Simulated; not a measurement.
## Notes on TaCo3

```xyz
4
Lattice="3.6976 0.0000 0.0000 0.0000 3.6976 0.0000 0.0000 0.0000 3.6976" Properties=species:S:1:pos:R:3 pbc="T T T"
Co    0.0000    1.8488    1.8488
Co    1.8488    0.0000    1.8488
Co    1.8488    1.8488    0.0000
Ta    0.0000    0.0000    0.0000
```

Single point with PBE, with U_eff = 3.78 eV on Co d (all-electron-ortho-atomic projectors), collinear spin. Cutoff 420 eV, PAW datasets, 6×6×6 Γ-centred k mesh, fermi-dirac filling (width 0.1 eV).

Magnetic state (reached from a saved solution, and it need not be the lowest): Co1 up, Co2 up, Co3 down.

(1) Are the atoms at rest?

(2) Which element gives electrons and which takes them?

(3) Metal or insulator?

(4) What does the stress say?

(5) What do density and ELF say about some of the short contacts?

Origin: a database entry at a rescaled volume. Caveats: atoms or cell far from equilibrium.

Answers

(1) The forces vanish by the symmetry of the sites.

(2) Bader charges in e: Ta +1.03, Co -0.37 to -0.31. In the mean Ta gives up most and Co takes most.

(3) It is a metal, with about 2.4 states/eV a cell as the mean within 0.25 eV of the Fermi level, mostly Co d (46 %) and Ta d (34 %).

(4) The pressure is 12.3 GPa (compression positive), so with the atoms held at these fractions the cell would first expand. The principal stresses 4.9, 11.3, 20.5 GPa differ, so its shape would change too.

(5) Co–Co at 2.61 Å: least valence density 0.30 e/Å³ and ELF 0.30 there. Co–Ta at 2.61 Å: least valence density 0.35 e/Å³ and ELF 0.26 there. These are pseudo-fields; inside the PAW spheres they differ from the all-electron ones.

Time and hardware: the run behind this (4 atoms in its input) took 3.5 min of wall time on one thread (processor not recorded). The program was a development build.
